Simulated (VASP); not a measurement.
# NiH (Fm-3m) in VASP: notebook, part 2 of 2

VASP 6.6.1.

### Step 3. Density of states, LDA+U, collinear spin, typed start

Input file POSCAR:

```
NiH
1.0
    0.0000000000      1.8386712457      1.8386712457
    1.8386712457      0.0000000000      1.8386712457
    1.8386712457      1.8386712457      0.0000000000
Ni H
1 1
Direct
    0.0000000000      0.0000000000      0.0000000000
    0.5000000000      0.5000000000      0.5000000000
```

Input file INCAR.step1:

```
SYSTEM = NiH
  ALGO = Normal
  EDIFF = 1E-6
  ENCUT = 520
  ISIF = 2
  ISMEAR = -1
  ISPIN = 2
  LASPH = .TRUE.
  LCHARG = .TRUE.
  LDAU = .TRUE.
  LDAUJ = 0 0
  LDAUL = 2 -1
  LDAUPRINT = 1
  LDAUTYPE = 2
  LDAUU = 5.3 0
  LMAXMIX = 4
  LREAL = .FALSE.
  LWAVE = .FALSE.
  MAGMOM = -0.94 0
  NBANDS = 16
  NELM = 150
  PREC = Accurate
  SIGMA = 0.05
```

Input file KPOINTS.step1:

```
k-points
0
G
  12 12 12
  0 0 0
```

Input file INCAR.step2:

```
SYSTEM = NiH
  ALGO = Normal
  EDIFF = 1E-6
  ENCUT = 520
  ICHARG = 11
  ISIF = 2
  ISMEAR = -5
  ISPIN = 2
  LASPH = .TRUE.
  LCHARG = .FALSE.
  LDAU = .TRUE.
  LDAUJ = 0 0
  LDAUL = 2 -1
  LDAUPRINT = 1
  LDAUTYPE = 2
  LDAUU = 5.3 0
  LMAXMIX = 4
  LORBIT = 11
  LREAL = .FALSE.
  LWAVE = .FALSE.
  MAGMOM = -0.94 0
  NEDOS = 2001
  NELM = 150
  PREC = Accurate
  SIGMA = 0.05
```

Input file KPOINTS.step2:

```
k-points
0
G
  18 18 18
  0 0 0
```

Potentials or basis: VASP PAW LDA potentials, release 64 (Ni, H).

On the command line:

```bash
$ cat potpaw_LDA.64/Ni/POTCAR potpaw_LDA.64/H/POTCAR > POTCAR
$ cp INCAR.step1 INCAR
$ cp KPOINTS.step1 KPOINTS
$ mpirun -np 1 vasp_std > vasp.out
$ cp INCAR.step2 INCAR
$ cp KPOINTS.step2 KPOINTS
$ mpirun -np 1 vasp_std > vasp.out
```

OUTCAR:

```text
SYSTEM = NiH
   EDIFF = 1E-6
   ENCUT = 520
   ICHARG = 11
   ISIF = 2
   ISMEAR = -5
   ISPIN = 2
   LASPH = .TRUE.
   LORBIT = 11
   LREAL = .FALSE.
   NELM = 150
   PREC = Accurate

 ion  position               nearest neighbor table
   1  0.000  0.000  0.000-   2 1.84   2 1.84   2 1.84   2 1.84   2 1.84   2 1.84
   2  0.500  0.500  0.500-   1 1.84   1 1.84   1 1.84   1 1.84   1 1.84   1 1.84

  LATTYP: Found a face centered cubic cell.
 ALAT       =     3.6773424914

  Lattice vectors:

 A1 = (   0.0000000000,   1.8386712457,   1.8386712457)
 A2 = (   1.8386712457,   0.0000000000,   1.8386712457)
 A3 = (   1.8386712457,   1.8386712457,   0.0000000000)

Analysis of symmetry for initial positions (statically):
=====================================================================
 Subroutine PRICEL returns:
 Original cell was already a primitive cell.

 Routine SETGRP: Setting up the symmetry group for a
 face centered cubic supercell.

 Subroutine GETGRP returns: Found 48 space group operations
 (whereof 48 operations were pure point group operations)
 out of a pool of 48 trial point group operations.

The static configuration has the point symmetry O_h .

Analysis of symmetry for dynamics (positions and initial velocities):
=====================================================================
 Subroutine PRICEL returns:
 Original cell was already a primitive cell.

 Routine SETGRP: Setting up the symmetry group for a
 face centered cubic supercell.

 Subroutine GETGRP returns: Found 48 space group operations
 (whereof 48 operations were pure point group operations)
 out of a pool of 48 trial point group operations.

The dynamic configuration has the point symmetry O_h .

Analysis of structural, dynamic, and magnetic symmetry:
=====================================================================
 Subroutine PRICEL returns:
 Original cell was already a primitive cell.

 Routine SETGRP: Setting up the symmetry group for a
[... 187 lines left out ...]
  ext. energy  EPLUGINS =         0.00000000
  ---------------------------------------------------
  free energy    TOTEN  =        -7.37307858 eV

  energy without entropy =       -7.37307858  energy(sigma->0) =       -7.37307858

 E-fermi :   8.1469     XC(G=0): -13.5780

 val. band max:        8.1278703176   @ k =   0.4444   0.2778   0.0000
 cond. band min:       8.1628846853   @ k =  -0.2778   0.2222   0.0000
 fundamental gap:      0.0350143677
 Fermi energy:         8.1468877695

 spin component 1

 k-point     1 :       0.0000    0.0000    0.0000
  band No.  band energies     occupation
      1      -3.2253      1.00000
      2       5.6903      1.00000
      3       5.6903      1.00000
      4       5.6903      1.00000
      5       6.7590      1.00000
      6       6.7590      1.00000
      7      24.3071      0.00000
      8      30.5790      0.00000
      9      30.6010      0.00000
[... 557 lines left out ...]
 k-point    24 :      -0.2222    0.0556    0.0000
  band No.  band energies     occupation
      1      -1.3128      1.00000
      2       5.1551      1.00000
      3       5.8266      1.00000
      4       5.9084      1.00000
      5       6.6407      1.00000
      6       6.9519      1.00000
      7      17.8709      0.00000
      8      24.1223      0.00000
      9      28.1696      0.00000

 [... further k-points ...]

------------------------ aborting loop because EDIFF is reached ----------------------------------------

  FORCE on cell =-STRESS in cart. coord.  units (eV):
  Direction    XX          YY          ZZ          XY          YZ          ZX
  --------------------------------------------------------------------------------------
  -------------------------------------------------------------------------------------
  Total       -1.6468905     -1.6468905     -1.6468905     -0.0000000     -0.0000000      0.0000000
  in kB     -212.2428456   -212.2428456   -212.2428456     -0.0000000     -0.0000000      0.0000000
  external PRESSURE =    -212.2428456 kB  Pullay stress =       0.0000000 kB

 VOLUME and BASIS-vectors are now :
 -----------------------------------------------------------------------------
  energy-cutoff  :      520.00
  volume of cell :       12.43
      direct lattice vectors                 reciprocal lattice vectors
     0.000000000  1.838671246  1.838671246    -0.271935508  0.271935508  0.271935508
     1.838671246  0.000000000  1.838671246     0.271935508 -0.271935508  0.271935508
     1.838671246  1.838671246  0.000000000     0.271935508  0.271935508 -0.271935508

 POSITION                                       TOTAL-FORCE (eV/Angst)
 -----------------------------------------------------------------------------------
      0.00000      0.00000      0.00000         0.000000      0.000000     -0.000000
      1.83867      1.83867      1.83867        -0.000000     -0.000000      0.000000
 -----------------------------------------------------------------------------------
    total drift:                               -0.000000     -0.000000     -0.000000

  FREE ENERGIE OF THE ION-ELECTRON SYSTEM (eV)
  ---------------------------------------------------
  free  energy   TOTEN  =        -7.3730785838 eV

  energy  without entropy=       -7.3730785838  energy(sigma->0) =       -7.37307858

 total charge

# of ion       s       p       d       tot
------------------------------------------
    1        0.388   0.476   8.792   9.656
    2        0.473   0.033   0.000   0.506
--------------------------------------------------
tot          0.861   0.509   8.792  10.162

 magnetization (x)

# of ion       s       p       d       tot
------------------------------------------
    1       -0.000  -0.000  -0.000  -0.000
    2       -0.000  -0.000   0.000  -0.000
--------------------------------------------------
tot         -0.000  -0.000  -0.000  -0.000
```

OSZICAR.step1:

```text
N       E                     dE             d eps       ncg     rms          rms(c)
DAV:   1     0.373832139268E+02    0.37383E+02   -0.46553E+03  4904   0.866E+02
DAV:   2    -0.587082849097E+01   -0.43254E+02   -0.39575E+02  5416   0.171E+02
DAV:   3    -0.780631287633E+01   -0.19355E+01   -0.19224E+01  5368   0.352E+01
DAV:   4    -0.781870796904E+01   -0.12395E-01   -0.12393E-01  5688   0.270E+00
DAV:   5    -0.781885044559E+01   -0.14248E-03   -0.14248E-03  5456   0.258E-01    0.110E+01
DAV:   6    -0.757580906519E+01    0.24304E+00   -0.80288E+00  6480   0.325E+01    0.576E+00
DAV:   7    -0.735451985758E+01    0.22129E+00   -0.16697E+00  6304   0.151E+01    0.276E+00
DAV:   8    -0.737111860160E+01   -0.16599E-01   -0.86891E-02  5200   0.221E+00    0.803E-01
DAV:   9    -0.737349700634E+01   -0.23784E-02   -0.43287E-03  5896   0.636E-01    0.341E-01
DAV:  10    -0.737446406924E+01   -0.96706E-03   -0.16793E-03  5912   0.286E-01    0.950E-02
DAV:  11    -0.737464298668E+01   -0.17892E-03   -0.27953E-04  5328   0.179E-01    0.549E-02
DAV:  12    -0.737463844193E+01    0.45448E-05   -0.58604E-05  6376   0.658E-02    0.187E-02
DAV:  13    -0.737463752724E+01    0.91469E-06   -0.51279E-06  5408   0.233E-02
   1 F= -.73746375E+01 E0= -.73717951E+01  d E =-.568493E-02  mag=    -0.0001
```

It took 47 s on 1 thread of AMD EPYC 7R13 (Zen 3), shared host; peak memory 0.12 GiB.

What came out:

```
Net moment                                            : 0.00 μB per cell
Valence electrons inside the program's atomic spheres : Ni 9.66; H 0.51
```

States per cell in windows of 1 eV (zero at the Fermi level; states under -8 eV left out):
```
from (eV)    up  down  Ni1_d_down  Ni1_d_up  Ni1_p_down  Ni1_p_up  Ni1_s_up  Ni1_s_down
     -8.0  0.29  0.29        0.08      0.08        0.03      0.03      0.04        0.04
     -7.0  0.45  0.45        0.16      0.16        0.07      0.07      0.02        0.02
     -6.0  0.04  0.04        0.01      0.01        0.01      0.01      0.00        0.00
     -5.0  0.13  0.13        0.10      0.10        0.01      0.01      0.01        0.01
     -4.0  0.84  0.84        0.72      0.72        0.03      0.03      0.02        0.02
     -3.0  1.31  1.31        1.19      1.19        0.04      0.04      0.01        0.01
     -2.0  1.27  1.27        1.21      1.21        0.02      0.02      0.00        0.00
     -1.0  0.95  0.95        0.91      0.91        0.01      0.01      0.00        0.00
      0.0  0.22  0.22        0.17      0.17        0.02      0.02      0.01        0.01
      1.0  0.15  0.15        0.09      0.09        0.03      0.03      0.00        0.00
      2.0  0.10  0.10        0.06      0.06        0.02      0.02      0.00        0.00
      3.0  0.03  0.03        0.01      0.01        0.00      0.00      0.00        0.00
      4.0  0.18  0.18        0.08      0.08        0.02      0.02      0.04        0.04
      5.0  0.29  0.29        0.10      0.10        0.05      0.05      0.06        0.06
      6.0  0.19  0.19        0.06      0.06        0.03      0.03      0.04        0.04
      7.0  0.21  0.21        0.06      0.06        0.04      0.04      0.04        0.04
```

Eigenvalues of the final occupation matrices:
| site | spin | trace | eigenvalues |
| --- | --- | --- | --- |
| site 1 d | 1 | 4.41 | 0.86 0.86 0.90 0.90 0.90 |
| site 1 d | 2 | 4.41 | 0.86 0.86 0.90 0.90 0.90 |

Caveat: the U is typed as a test and isn't derived for this compound; tetrahedron occupations give inexact forces and stress in metals. The state reached can hang on the start; a lower one may exist.

### Step 4. Single point, PBE+D4+U, collinear spin, zero start

Input file INCAR:

```
ALGO     = Normal         # electronic algorithm
EDIFF    = 1E-6           # SCF threshold, eV
ENCUT    = 520            # plane-wave cutoff, eV
GGA      = PE             # functional
ISIF     = 2              # what is computed and relaxed
ISMEAR   = -5             # smearing method
ISPIN    = 2              # spin polarisation
IVDW     = 13             # dispersion correction
LASPH    = True           # aspherical terms in the spheres
LCHARG   = True           # write CHGCAR
LDAU     = True           # DFT+U
LDAUJ    = 0 0          
LDAUL    = 2 -1           # shell
LDAUPRINT= 1            
LDAUTYPE = 2            
LDAUU    = 6 0            # U, eV
LELF     = True           # ELF
LMAXMIX  = 4              # l up to which the mixer works
LORBIT   = 11             # projections on sites
LREAL    = False          # projectors in reciprocal space
LVHAR    = True         
LWAVE    = False          # write WAVECAR
MAGMOM   = 0 0            # initial moments
NBANDS   = 16             # bands
NELM     = 150            # most SCF steps
NUPDOWN  = 0.0            # fixed moment
PREC     = Accurate       # precision mode
SIGMA    = 0.05           # smearing width, eV
```

Input file KPOINTS:

```
k-points
0
Gamma
  12 12 12
```

POSCAR is that of step 3.

Potentials or basis: VASP PAW PBE potentials, release 64 (Ni, H).

On the command line:

```bash
$ cat potpaw_PBE.64/Ni/POTCAR potpaw_PBE.64/H/POTCAR > POTCAR
$ mpirun -np 1 vasp_std > vasp.out
```

OUTCAR:

```text
EDIFF = 1E-6
   ENCUT = 520
   GGA = PE
   ISIF = 2
   ISMEAR = -5
   ISPIN = 2
   IVDW = 13
   LASPH = True
   LORBIT = 11
   LREAL = False
   NELM = 150
   NUPDOWN = 0.0
   PREC = Accurate

 ion  position               nearest neighbor table
   1  0.000  0.000  0.000-   2 1.84   2 1.84   2 1.84   2 1.84   2 1.84   2 1.84
   2  0.500  0.500  0.500-   1 1.84   1 1.84   1 1.84   1 1.84   1 1.84   1 1.84

  LATTYP: Found a face centered cubic cell.
 ALAT       =     3.6773424914

  Lattice vectors:

 A1 = (   0.0000000000,   1.8386712457,   1.8386712457)
[... 1172 lines left out ...]
  external pressure =     -157.69 kB  Pullay stress =        0.00 kB

 VOLUME and BASIS-vectors are now :
 -----------------------------------------------------------------------------
  energy-cutoff  :      520.00
  volume of cell :       12.43
      direct lattice vectors                 reciprocal lattice vectors
     0.000000000  1.838671246  1.838671246    -0.271935508  0.271935508  0.271935508
     1.838671246  0.000000000  1.838671246     0.271935508 -0.271935508  0.271935508
     1.838671246  1.838671246  0.000000000     0.271935508  0.271935508 -0.271935508

 POSITION                                       TOTAL-FORCE (eV/Angst)
 -----------------------------------------------------------------------------------
      0.00000      0.00000      0.00000         0.000000      0.000000      0.000000
      1.83867      1.83867      1.83867        -0.000000     -0.000000     -0.000000
 -----------------------------------------------------------------------------------
    total drift:                               -0.000000     -0.000000     -0.000000

  FREE ENERGIE OF THE ION-ELECTRON SYSTEM (eV)
  ---------------------------------------------------
  free  energy   TOTEN  =        -6.0906762275 eV

  energy  without entropy=       -6.0906762275  energy(sigma->0) =       -6.09067623

 total charge

# of ion       s       p       d       tot
------------------------------------------
    1        0.378   0.463   8.813   9.654
    2        0.488   0.032   0.000   0.520
--------------------------------------------------
tot          0.866   0.495   8.813  10.174

 magnetization (x)

# of ion       s       p       d       tot
------------------------------------------
    1       -0.000  -0.000   0.000   0.000
    2        0.000  -0.000   0.000   0.000
--------------------------------------------------
tot         -0.000  -0.000   0.000   0.000
```

It took 18 s on 1 thread of AMD EPYC 9R45 (Zen 5), shared host; peak memory 0.12 GiB.

What came out:

| Property | Result |
| --- | --- |
| Free energy | -6.0907 eV |
| Pressure | -15.8 GPa |
| Net moment | 0.00 μB per cell |
| Valence electrons inside the program's atomic spheres | Ni 9.65; H 0.52 |
| Dispersion energy per atom | -0.282 eV |

Eigenvalues of the final occupation matrices:
```tsv
site	spin	trace	eigenvalues
site 1 d	1	4.43	0.86 0.86 0.90 0.90 0.90
site 1 d	2	4.43	0.86 0.86 0.90 0.90 0.90
```

Caveat: the total moment is fixed, so each spin has its own Fermi level; the U is typed as a test and isn't derived for this compound. The state reached can hang on the start; a lower one may exist.

### Step 5. Overview

| task | level | potentials or basis | spin | U | fixed moment (μB) | smearing | k mesh for the DOS | occupations for the DOS | pressure (GPa) | moment (μB) |
| --- | --- | --- | --- | --- | --- | --- | --- | --- | --- | --- |
| single point | r2SCAN+D4+U | VASP PAW PBE potentials, release 64 (Ni, H) | collinear, typed start | Ni d U = 5.0 eV | - | methfessel-paxton 0.1 eV | - | - | -15.4 | 0.00 |
| density of states | LDA+U | VASP PAW LDA potentials, release 64 (Ni, H) | collinear, typed start | Ni d U = 5.3 eV | - | fermi-dirac 0.05 eV | 18 × 18 × 18 | tetrahedron | - | 0.00 |
| single point | PBE+D4+U | VASP PAW PBE potentials, release 64 (Ni, H) | collinear, zero start | Ni d U = 6.0 eV | 0.0 | tetrahedron | - | - | -15.8 | 0.00 |

Alike in all rows: cell as given; k mesh 12 × 12 × 12; cutoff (eV) 520.

Caveats: the U is typed as a test and isn't derived for this compound; the PAW data sets were made with another functional, which shifts forces and pressure a little (some runs); pairwise dispersion overbinds metals, which lowers pressure and volume (some runs); tetrahedron occupations give inexact forces and stress in metals (some runs); the total moment is fixed, so each spin has its own Fermi level (some runs).

Absolute energies hang on the potentials; compare differences alone.
